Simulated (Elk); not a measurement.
Sc₂C: near-edge spectrum at the C K edge

```
CELL_PARAMETERS angstrom
3.33284 0.00000 0.00000
-1.66642 2.88632 0.00000
0.00000 0.00000 5.64987
ATOMIC_POSITIONS crystal
Sc 0.66667 0.33333 0.71756
Sc 0.33333 0.66667 0.28244
C 0.00000 0.00000 0.50000
```

Atom numbers follow the list: Sc1, Sc2, C3.

Conventional cell: a = 3.333 Å, b = 3.333 Å, c = 5.650 Å, α = 90.00°, β = 90.00°, γ = 120.00°. Sc (atom 1) is surrounded by 3 C at 2.28 Å. C (atom 3) has 6 Sc at 2.28 Å as nearest neighbours.

The cell is the one relaxed in the Materials Project (mp-29941), not relaxed further here; entries there can be hypothetical.

All numbers below come from Elk 11.2.3 with local patches, DFT, PBE, all-electron APW+lo, Dirac cores, scalar-relativistic bands.

The runs use a Γ-centred 10×10×5 k mesh, Fermi–Dirac smearing of 0.272 eV, R·Kmax = 8 on the mean sphere radius, lmax = 10, no spin polarisation; no run of a second program bears this one out, and levels, gaps and moments can depend on Elk's basis and start.

The C 1s shell is put among the bands by a local orbital, and Im ε is summed over dipole transitions between independent particles: no core hole and no many-body shifts, Lorentzian width 0.27 eV, then smoothed by a Gaussian of σ = 0.45 eV. The mean is that of the xx, yy and zz components. Energies count from the threshold (the core level to the lowest empty state), 264 eV on the Kohn–Sham scale; measured edges lie higher. Heights depend on the basis, and the smearing of the occupations adds weight just under the threshold. Peak positions grow less certain, by 1 to 2 eV, past some 12 eV over an onset, and fine ripples come from the finite k mesh.

Intensity scaled to 100 at the maximum of the mean:

| E − threshold (eV) | mean | E ∥ x | E ∥ y | E ∥ z |
| --- | --- | --- | --- | --- |
| -1.5 | 3 | 3 | 3 | 3 |
| -0.5 | 7 | 6 | 6 | 9 |
| 0.5 | 13 | 12 | 12 | 16 |
| 1.4 | 14 | 13 | 13 | 16 |
| 2.4 | 20 | 20 | 20 | 19 |
| 3.3 | 37 | 37 | 37 | 37 |
| 4.3 | 57 | 53 | 53 | 67 |
| 5.2 | 85 | 80 | 80 | 95 |
| 6.2 | 98 | 111 | 111 | 72 |
| 7.1 | 58 | 53 | 53 | 68 |
| 8.1 | 37 | 23 | 23 | 65 |
| 9.0 | 33 | 25 | 25 | 49 |
| 10.0 | 41 | 38 | 38 | 46 |
| 10.9 | 48 | 50 | 50 | 44 |
| 11.9 | 38 | 43 | 43 | 28 |
| 12.8 | 48 | 56 | 56 | 32 |
| 13.8 | 66 | 82 | 82 | 33 |
| 14.7 | 48 | 58 | 58 | 26 |
| 15.7 | 39 | 43 | 43 | 30 |
| 16.6 | 36 | 32 | 32 | 44 |
| 17.6 | 36 | 23 | 23 | 63 |

Task: List the distinct peaks of the mean spectrum (prominence of 5 units or more within this range), on the full energy grid.

Result: 6.0 eV (100), 10.8 eV (48), 13.8 eV (66).

Timing: the Elk run behind this (3 atoms in its input) took 3.8 min of wall time on one thread of Arm Neoverse N1. Launch command: `OMP_NUM_THREADS=1 elk`. The host was shared with other jobs, which can slow a run.
